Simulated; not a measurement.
## LaTe: relaxation of cell and atoms with revPBE+D3(BJ)

LaTe:

```
La Te
1.0
     0.00000    3.21800    3.21800
     3.21800    0.00000    3.21800
     3.21800    3.21800    0.00000
La Te
1 1
Direct
  0.00000 0.00000 0.00000
  0.50000 0.50000 0.50000
```

| Quantity | Value |
| --- | --- |
| Program | unnamed code |
| Task | relaxation of cell and atoms |
| Functional | revPBE |
| Dispersion | D3(BJ) |
| Potentials or basis | all-electron LAPW, scalar-relativistic |
| Basis error allowed | 0.001 eV/atom |
| k mesh | 7 × 7 × 7 |
| Occupations | fermi-dirac, width 0.05 eV |
| Spin | no spin polarisation |

```json
{
 "Relaxed volume": "32.39 Å³/atom",
 "Relaxed cell": "a = 4.508 Å, b = 4.508 Å, c = 4.508 Å, α = 60.00°, β = 60.00°, γ = 60.00°",
 "Space group after relaxing (to 0.05 Å)": "Fm-3m (No. 225)",
 "Energy gained by relaxing": "4.9 meV/atom",
 "Ionic steps": "5",
 "Pressure after relaxing": "0.0 GPa"
}
```

The path:
```tsv
step	energy change (eV)	largest force (eV/Å)	volume (Å³)
1	0.0000	0.0000	66.65
2	-0.0044	0.0000	63.45
3	-0.0098	0.0000	64.85
4	-0.0098	0.0000	64.78
5	-0.0098	0.0000	64.78
```

Final structure:
```
La Te
1.0
     0.00000    3.18767    3.18767
     3.18767    0.00000    3.18767
     3.18767    3.18767    0.00000
La Te
1 1
Direct
  0.00000 0.00000 0.00000
  0.50000 0.50000 0.50000
```

Run time: 14 s on 2 threads of Arm Neoverse V1, on a shared host, peak memory 0.31 GiB.

The run has no spin-orbit coupling, so splittings on La, Te are missing.
